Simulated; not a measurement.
# HfS3: convergence and cost

The task here is to estimate one member of a computed series from the others.

Method: DFT PBE, scalar-relativistic, plane waves, PAW.

1 further run of the same task is left out (set aside as unsound or not needed). Runs told in other sessions of the task aren't counted.

**The system as given**

The structure is monoclinic, space group P2_1/m (No. 11). Conventional cell: a = 5.134 Å, b = 3.599 Å, c = 9.169 Å, α = 90.00°, β = 97.56°, γ = 90.00°. Hf (site symmetry m) is surrounded by 8 S at 2.58 to 2.72 Å. S (site symmetry m) has 1 S at 2.07 Å and 2 Hf at 2.59 Å in its first shell of neighbours. Around S (site symmetry m) lie 4 Hf at 2.58 to 2.72 Å.

As a file:

```
Hf S
1.0
     5.13401    0.00000    0.00000
     0.00000    3.59888    0.00000
    -1.20588    0.00000    9.08945
Hf S
2 6
Cartesian
  0.6807 2.6992 5.9205
  3.2474 0.8997 3.1690
  4.2811 2.6992 1.6196
  -0.3530 0.8997 7.4699
  0.6800 0.8997 4.0730
  3.2481 2.6992 5.0165
  1.7153 0.8997 7.4711
  2.2129 2.6992 1.6184
```

The structure comes from the Materials Project (structure only); it is used as listed.

**The base run, which the others are set against**

input.yaml

```yaml
crystal:
  lattice:
    - [5.1340115123, 0.0, 0.0]
    - [0.0, 3.59888445, 0.0]
    - [-1.205881944, 0.0, 9.0894540011]
  atoms:
    - { symbol: Hf, position: [0.28558485, 0.75, 0.65135954] }
    - { symbol: Hf, position: [0.71441515, 0.25, 0.34864046] }
    - { symbol: S, position: [0.87572904, 0.75, 0.17818478] }
    - { symbol: S, position: [0.12427096, 0.25, 0.82181522] }
    - { symbol: S, position: [0.23770236, 0.25, 0.44809899] }
    - { symbol: S, position: [0.76229764, 0.75, 0.55190101] }
    - { symbol: S, position: [0.52715722, 0.25, 0.82195145] }
    - { symbol: S, position: [0.47284278, 0.75, 0.17804855] }
basis:
  ecutwfc: 420
kpoints:
  mp_grid: { grid: [6, 8, 4] }
hamiltonian:
  xc: pbe
scf:
  occupations: { method: gaussian, width: 0.02 }
output:
  forces: true
  stress: true
  eigenvalues: true
  populations: true
  write_density: true
  write_potential: true
  elf: true
  volumetric_format: npy
```

Its results, from an earlier run: -4608.0700 eV/atom at zero smearing, pressure 2.15 GPa, largest force 0.461 eV/Å, gap on the mesh 1.11 eV, in 8 SCF cycles and 49 s.

Set-up of the first run:

input.yaml

```yaml
crystal:
  lattice:
    - [5.1340115123, 0.0, 0.0]
    - [0.0, 3.59888445, 0.0]
    - [-1.205881944, 0.0, 9.0894540011]
  atoms:
    - { symbol: Hf, position: [0.28558485, 0.75, 0.65135954] }
    - { symbol: Hf, position: [0.71441515, 0.25, 0.34864046] }
    - { symbol: S, position: [0.87572904, 0.75, 0.17818478] }
    - { symbol: S, position: [0.12427096, 0.25, 0.82181522] }
    - { symbol: S, position: [0.23770236, 0.25, 0.44809899] }
    - { symbol: S, position: [0.76229764, 0.75, 0.55190101] }
    - { symbol: S, position: [0.52715722, 0.25, 0.82195145] }
    - { symbol: S, position: [0.47284278, 0.75, 0.17804855] }
basis:
  ecutwfc: 150
kpoints:
  mp_grid: { grid: [6, 8, 4] }
hamiltonian:
  xc: pbe
scf:
  occupations: { method: gaussian, width: 0.02 }
output:
  forces: true
  stress: true
  eigenvalues: true
```

Command:

```
$ dft run input.yaml --threads 2 --pin off --max-ram 5120MiB --backend cpu --events-out ev --progress --plain --runs-dir out
```

Among the steps run: Plane-wave cutoff: 150 eV; Plane-wave cutoff set to 200 eV; Plane-wave cutoff: 250 eV; Plane-wave cutoff: 300 eV; Plane-wave cutoff: 350 eV; Plane-wave cutoff set to 380 eV; Plane-wave cutoff: 460 eV; Plane-wave cutoff: 520 eV; Plane-wave cutoff set to 600 eV; Plane-wave cutoff set to 700 eV; Plane-wave cutoff: 850 eV.

One of the session's tables, all rows but one given; the rest of the session is left out.

| cutoff (eV) | ΔE (meV/atom) | pressure (GPa) | largest change of a force component (eV/Å) | gap on the mesh (eV) |
| --- | --- | --- | --- | --- |
| 150 | 9120 | -2.72 | 0.640 | 0.856 |
| 200 | 1669 | 1.73 | 0.076 | 1.108 |
| 250 | 297 | 2.21 | 0.025 | 1.095 |
| 300 | 35.1 | 2.28 | 0.019 | 1.106 |
| 350 | 3.27 | 2.19 | 0.006 | 1.108 |
| 380 | ? | ? | ? | ? |
| 420 | 0.69 | 2.15 | 0.001 | 1.109 |
| 460 | 0.43 | 2.15 | 0.000 | 1.109 |
| 520 | 0.22 | 2.15 | 0.000 | 1.109 |
| 600 | 0.11 | 2.14 | 0.000 | 1.109 |
| 700 | 0.06 | 2.14 | 0.000 | 1.109 |
| 850 | 0.00 | 2.14 | 0.000 | 1.109 |

Estimate the missing values for cutoff (eV) = 380.

Worked estimate for «ΔE (meV/atom)». A straight line through the neighbours (350, 3.27) and (420, 0.69) gives 3.27 + (0.69 − 3.27) × (380 − 350) / (420 − 350) = 2.16; a parabola fitted to 4 rows on both sides gives -1.10.

**Answer.** ΔE (meV/atom): 1.29; pressure (GPa): 2.16; largest change of a force component (eV/Å): 0.002; gap on the mesh (eV): 1.109. In «ΔE (meV/atom)» the line misses by +0.87 and the parabola by -2.39. Between these rows the values bend or scatter more than so simple an estimate can follow.

Limits of these values: The listed cell is far from this method's equilibrium (2.1 GPa, forces up to 0.46 eV/Å), so its values are not those of the relaxed crystal. The settings are coarse, so take the values as rough. Warnings in the runs' records: cutoff below recommended.

Time and hardware: 12 of the runs behind this (PBE single point; inputs of 8 atoms) needed 12 to 96 s of wall time each (median 30 s), on 2 threads of Intel Xeon at 2.5 GHz (Skylake/Cascade Lake) or Intel Xeon at 2.7 GHz. The hosts were shared, and the program was a development build.
